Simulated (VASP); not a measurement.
# TiSe2 (P-3m1) in VASP: a series of runs

The runs below take TiSe2 through density of states, electric field gradients, band structure, with B3LYP+D2, LDA, PBE.

The COD entry that gives the cell may itself be a prediction, so a difference from it is no test against experiment.

Program: VASP 6.6.1. These are calculated values, not measurements. Logs are shortened: lines on timing, memory, paths and dates and some standing lists are left out, and cuts for length are marked.

### Step 1. The structure

The structure is trigonal, space group P-3m1 (No. 164). Conventional cell: a = 3.536 Å, b = 3.536 Å, c = 6.004 Å, α = 90.00°, β = 90.00°, γ = 120.00°. Around Se (site symmetry 3m) lie 3 Ti at 2.55 Å. Ti (site symmetry -3m) is surrounded by 6 Se at 2.55 Å.

### Step 2. Density of states, B3LYP+D2

Contents of POSCAR:

```
TiSe2
1.0
    3.5360000000      0.0000000000      0.0000000000
   -1.7680000000      3.0622658278      0.0000000000
    0.0000000000      0.0000000000      6.0040000000
Se Ti
2 1
Direct
    0.6666666667      0.3333333333      0.7448000000
    0.3333333333      0.6666666667      0.2552000000
    0.0000000000      0.0000000000      0.0000000000
```

Contents of INCAR.step1:

```
ALGO = Normal
EDIFF = 1E-5
ENCUT = 520
GGA = PE
ISIF = 2
ISMEAR = 0
LASPH = True
LCHARG = False
LMAXMIX = 4
LREAL = False
LWAVE = True
NBANDS = 19
NELM = 100
PREC = Accurate
SIGMA = 0.1
```

Contents of INCAR.step2:

```
AEXX = 0.2
AGGAC = 0.81
AGGAX = 0.72
ALDAC = 0.19
ALGO = Normal
EDIFF = 1E-6
ENCUT = 520
GGA = B3
ISIF = 2
ISMEAR = -5
ISTART = 1
IVDW = 1
LASPH = True
LCHARG = False
LHFCALC = True
LMAXMIX = 4
LORBIT = 10
LREAL = False
LWAVE = False
NBANDS = 19
NEDOS = 2001
NELM = 100
PREC = Accurate
PRECFOCK = Normal
SIGMA = 0.1
```

Contents of KPOINTS:

```
k-points
0
Gamma
  5 5 3
```

Potentials or basis: VASP PAW PBE potentials, release 64 (Se, Ti_sv).

The run is started by

```bash
> cat potpaw_PBE.64/Se/POTCAR potpaw_PBE.64/Ti_sv/POTCAR > POTCAR
> cp INCAR.step1 INCAR
> mpirun -np 1 vasp_std > vasp.out
> cp INCAR.step2 INCAR
> mpirun -np 1 vasp_std > vasp.out
```

OUTCAR:

```text
AEXX = 0.2
   EDIFF = 1E-6
   ENCUT = 520
   GGA = B3
   ISIF = 2
   ISMEAR = -5
   ISTART = 1
   IVDW = 1
   LASPH = True
   LHFCALC = True
   LORBIT = 10
   LREAL = False
   NELM = 100
   PREC = Accurate
   PRECFOCK = Normal
  IVDW =   1

 ion  position               nearest neighbor table
   1  0.667  0.333  0.745-   3 2.55   3 2.55   3 2.55
   2  0.333  0.667  0.255-   3 2.55   3 2.55   3 2.55
   3  0.000  0.000  0.000-   1 2.55   2 2.55   1 2.55   2 2.55   1 2.55   2 2.55

  LATTYP: Found a hexagonal cell.
 ALAT       =     3.5360000000
 C/A-ratio  =     1.6979638009

  Lattice vectors:

 A1 = (   3.5360000000,   0.0000000000,   0.0000000000)
 A2 = (  -1.7680000000,   3.0622658278,   0.0000000000)
 A3 = (   0.0000000000,   0.0000000000,   6.0040000000)

Analysis of symmetry for initial positions (statically):
=====================================================================
 Subroutine PRICEL returns:
 Original cell was already a primitive cell.

 Routine SETGRP: Setting up the symmetry group for a
 hexagonal supercell.

 Subroutine GETGRP returns: Found 12 space group operations
 (whereof 12 operations were pure point group operations)
 out of a pool of 24 trial point group operations.

The static configuration has the point symmetry D_3d.

Analysis of symmetry for dynamics (positions and initial velocities):
=====================================================================
 Subroutine PRICEL returns:
 Original cell was already a primitive cell.

 Routine SETGRP: Setting up the symmetry group for a
 hexagonal supercell.

 Subroutine GETGRP returns: Found 12 space group operations
 (whereof 12 operations were pure point group operations)
 out of a pool of 24 trial point group operations.

The dynamic configuration has the point symmetry D_3d.

 Subroutine INISYM returns: Found 12 space group operations
 (whereof 12 operations are pure point group operations),
 and found     1 'primitive' translations

----------------------------------------------------------------------------------------

                                     Primitive cell

  volume of cell :      65.0123

  direct lattice vectors                    reciprocal lattice vectors
     3.536000000  0.000000000  0.000000000     0.282805430  0.163277791  0.000000000
    -1.768000000  3.062265828  0.000000000     0.000000000  0.326555582  0.000000000
[... 93 lines left out ...]
   IALGO  =     38    algorithm
   IMIX   =      1    mixing-type and parameters
     AMIX     =   0.40;   BMIX     =  1.00
     AMIX_MAG =   1.60;   BMIX_MAG =  1.00
  volume/ion in A,a.u.               =      21.67       146.24
  Fermi-wavevector in a.u.,A,eV,Ry     =   1.174393  2.219280 18.765127  1.379198
  Thomas-Fermi vector in A             =   2.310790
   LORBIT       =     10    0 simple, 1 ext, 2 COOP (PROOUT), +10 PAW based schemes
   GGA     = B3    functional components
   LHFCALC =     T    Hartree Fock is set to
   PRECFOCK=normal    Normal, Fast or Accurate (Low or Medium for compatibility)
   ENCUT4O =  -1.0   cutoff for four orbital integrals eV
   NKREDX  =     1    reduce k-point grid by
   NKREDY  =     1    reduce k-point grid by
   NKREDZ  =     1    reduce k-point grid by
   AEXX    =    0.2000 exact exchange contribution
   HFSCREEN=    0.0000 screening length (either q_TF or 0.3 A-1)
   HFSCREENC=   0.0000 screening length for correlation (either q_TF or 0.3 A-1)
   ENCUTFOCK=  -1.0 apply spherical cutoff to Coloumb kernel
   IVDW    =     1    specifies the selected vdW correction
   LEPSILON=     F    determine dielectric tensor
   LRPA    =     F    only Hartree local field effects (RPA)
 non-spin polarized calculation
 Fermi weights with tetrahedron method with Bloechl corrections
  energy-cutoff  :      520.00
  volume of cell :       65.01
 maximum number of plane-waves:      1768
 NGX is ok and might be reduce to    28
  NGX = 20; NGY = 20; NGZ = 36

 number of electron      24.0000001 magnetization

 Free energy of the ion-electron system (eV)
  ---------------------------------------------------
  ext. energy  EPLUGINS =         0.00000000
  ---------------------------------------------------
  free energy    TOTEN  =       -21.16080157 eV

  energy without entropy =      -21.16080157  energy(sigma->0) =      -21.16080157

 E-fermi :   4.9532     XC(G=0):  -7.9443

 val. band max:        4.9485999043   @ k =   0.0000   0.0000   0.0000
 cond. band min:       5.3708542328   @ k =   0.0000   0.4000   0.3333
 fundamental gap:      0.4222543286
 Fermi energy:         4.9532140917

 k-point     1 :       0.0000    0.0000    0.0000
  band No.  band energies     occupation
      1     -57.1922      2.00000
      2     -32.2495      2.00000
      3     -32.2104      2.00000
      4     -32.2104      2.00000
      5     -10.6997      2.00000
      6      -9.1447      2.00000
[... 241 lines left out ...]
      6      -8.7849      2.00000
[... 11 lines left out ...]
     18      12.1226      0.00000
     19      13.4934      0.00000

------------------------ aborting loop because EDIFF is reached ----------------------------------------

  DFT-D2 method for vdW energy calculation

  Number of pair interactions contributing to vdW energy:   48318

  Edisp (eV):   -1.09388

  FORCE on cell =-STRESS in cart. coord.  units (eV):
  Direction    XX          YY          ZZ          XY          YZ          ZX
  --------------------------------------------------------------------------------------
  -------------------------------------------------------------------------------------
  Total       1.43499     1.43499     0.56028     0.00000     0.00000     0.00000
  in kB      35.36425    35.36425    13.80756     0.00000     0.00000     0.00000
  external pressure =       28.18 kB  Pullay stress =        0.00 kB

 VOLUME and BASIS-vectors are now :
 -----------------------------------------------------------------------------
  energy-cutoff  :      520.00
  volume of cell :       65.01
      direct lattice vectors                 reciprocal lattice vectors
     3.536000000  0.000000000  0.000000000     0.282805430  0.163277791  0.000000000
    -1.768000000  3.062265828  0.000000000     0.000000000  0.326555582  0.000000000
     0.000000000  0.000000000  6.004000000     0.000000000  0.000000000  0.166555630

 POSITION                                       TOTAL-FORCE (eV/Angst)
 -----------------------------------------------------------------------------------
      1.76800      1.02076      4.47178        -0.000000      0.000000      0.251510
     -0.00000      2.04151      1.53222         0.000000     -0.000000     -0.251510
      0.00000      0.00000      0.00000        -0.000000      0.000000      0.000000
 -----------------------------------------------------------------------------------
    total drift:                               -0.000000      0.000000     -0.000000

  FREE ENERGIE OF THE ION-ELECTRON SYSTEM (eV)
  ---------------------------------------------------
  free  energy   TOTEN  =       -22.2546779754 eV

  energy  without entropy=      -22.2546779754  energy(sigma->0) =      -22.25467798

 total charge

# of ion       s       p       d       tot
------------------------------------------
    1        1.489   2.440   0.034   3.963
    2        1.489   2.440   0.034   3.963
    3        2.182   6.181   1.735  10.099
--------------------------------------------------
tot          5.161  11.062   1.803  18.026
```

OUTCAR.step1:

```text
EDIFF = 1E-5
   ENCUT = 520
   GGA = PE
   ISIF = 2
[... 478 lines left out ...]
      1.76800      1.02076      4.47178         0.000000      0.000000     -0.149118
     -0.00000      2.04151      1.53222        -0.000000      0.000000      0.149118
      0.00000      0.00000      0.00000        -0.000000      0.000000      0.000000
 -----------------------------------------------------------------------------------
    total drift:                                0.000000     -0.000000     -0.000000

  FREE ENERGIE OF THE ION-ELECTRON SYSTEM (eV)
  ---------------------------------------------------
  free  energy   TOTEN  =       -18.1428039853 eV

  energy  without entropy=      -18.1370777406  energy(sigma->0) =      -18.13994086
```

It took 24 min on 1 thread of Intel Xeon Platinum 8488C (Sapphire Rapids), shared host; peak memory 0.2 GiB.

Results:

- Free energy: -22.2547 eV
- Pressure: 2.8 GPa
- Largest force: 0.252 eV/Å
- Band gap on the k mesh: 0.42 eV, indirect (least direct gap 0.89 eV)
- Valence electrons inside the program's atomic spheres: Se 3.96; Ti 10.10
- Dispersion energy per atom: -0.365 eV

Forces in eV/Å, atoms in the order of the input:
```
Se   0.000  0.000  0.252
Se   0.000  0.000 -0.252
Ti   0.000  0.000  0.000
```

States per cell in windows of 0.5 eV (zero at the valence-band top; states under -8 eV left out):
```csv
from (eV),total,Ti3_d,Se1_p,Se2_p,Ti3_p,Ti3_s,Se1_d
-8.0,0.00,0.00,0.00,0.00,0.00,0.00,0.00
-7.5,0.00,0.00,0.00,0.00,0.00,0.00,0.00
-7.0,0.00,0.00,0.00,0.00,0.00,0.00,0.00
-6.5,0.01,0.00,0.00,0.00,0.00,0.00,0.00
-6.0,1.15,0.08,0.20,0.20,0.01,0.06,0.00
-5.5,1.43,0.11,0.26,0.26,0.03,0.04,0.00
-5.0,0.96,0.10,0.18,0.18,0.02,0.02,0.00
-4.5,0.67,0.10,0.12,0.12,0.01,0.01,0.00
-4.0,1.67,0.29,0.32,0.32,0.04,0.02,0.01
-3.5,2.27,0.56,0.43,0.43,0.03,0.01,0.01
-3.0,1.28,0.17,0.28,0.28,0.03,0.01,0.00
-2.5,1.09,0.11,0.26,0.26,0.04,0.00,0.00
-2.0,0.86,0.09,0.21,0.21,0.03,0.00,0.00
-1.5,0.45,0.05,0.12,0.12,0.01,0.00,0.00
-1.0,0.22,0.02,0.06,0.06,0.00,0.00,0.00
-0.5,0.05,0.00,0.01,0.01,0.00,0.00,0.00
0.0,0.01,0.00,0.00,0.00,0.00,0.00,0.00
0.5,1.03,0.71,0.03,0.03,0.00,0.01,0.01
1.0,1.00,0.69,0.03,0.03,0.00,0.00,0.01
1.5,1.52,1.11,0.08,0.08,0.01,0.00,0.01
2.0,2.49,1.92,0.09,0.09,0.01,0.02,0.01
2.5,0.15,0.09,0.01,0.01,0.00,0.00,0.00
3.0,1.53,0.90,0.12,0.12,0.00,0.00,0.02
3.5,1.89,1.06,0.22,0.22,0.00,0.00,0.01
4.0,0.43,0.25,0.05,0.05,0.00,0.00,0.00
4.5,0.00,0.00,0.00,0.00,0.00,0.00,0.00
5.0,0.00,0.00,0.00,0.00,0.00,0.00,0.00
5.5,0.00,0.00,0.00,0.00,0.00,0.00,0.00
6.0,0.04,0.00,0.00,0.00,0.00,0.00,0.00
6.5,0.28,0.01,0.01,0.01,0.01,0.02,0.02
7.0,0.78,0.03,0.02,0.02,0.04,0.05,0.04
7.5,0.85,0.03,0.02,0.02,0.04,0.06,0.05
```

Caveat: the PAW data sets were made with another functional, which shifts forces and pressure a little; an odd mesh through Γ misses points on the zone boundary, where band edges often lie.

(Continued in part 2 of 3.)
